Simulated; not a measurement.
# InGa3N4: energy along a strain

InGa3N4, P3m1, a = 3.264 Å, c = 10.713 Å. The structure is a Materials Project entry; whether it is the stable form wasn't checked. The program: PBEsol, PAW, 420 eV, Γ-centred 12×12×4 mesh on 8 atoms, Gaussian smearing 0.05 eV; no spin polarisation. Cell vectors (Å): 3.264 0.000 0.000; -1.632 2.827 0.000; 0.000 0.000 10.713. The cell is strained by x per cent times the pattern (0 0 0 0 0 1) in the order xx yy zz yz xz xy (engineering shears), with fractional coordinates held. y is the free energy over the start, V0 = 12.356 Å³/atom. Symmetry makes y even in x. Points with a strain past 8.5 % were computed too (2) and aren't used here.

| x (%) | y (meV/atom) |
| --- | --- |
| -5.00 | 12.64 |
| 0.00 | 0.00 |
| 1.25 | 0.78 |
| 2.50 | 3.15 |
| 3.75 | 7.10 |
| 6.25 | 19.74 |
| 7.50 | ? |

Q: Fit y = c2 x² + c4 x⁴ to the other rows, get the stiffness along the pattern, and predict the missing energy.

A: Least squares on the rows shown. y = 0.50496 x² + 1.1668×10⁻⁵ x⁴. The clamped-ion stiffness p·C·p = 2 × 5.050 eV × 160.2 / 12.356 Å³ = 131 GPa, which is C66 in these axes. At x = 7.50 the fit asked for gives 28.44 meV/atom. The run gave 28.46 meV/atom, so the fit is 0.02 meV/atom too low, a small miss on the scale of the series.

Time and hardware: 9 of the runs behind this (PBEsol single point; inputs of 8 atoms) needed 19 to 22 s of wall time each (median 20 s), on 2 threads of AMD EPYC 9R45 (Zen 5) or Arm Neoverse V1. Launch command: `dft run input.yaml --threads 2 --pin off --max-ram 5120MiB --backend cpu --events-out ev --progress --plain --runs-dir out`. The hosts were shared, and the program was a development build.
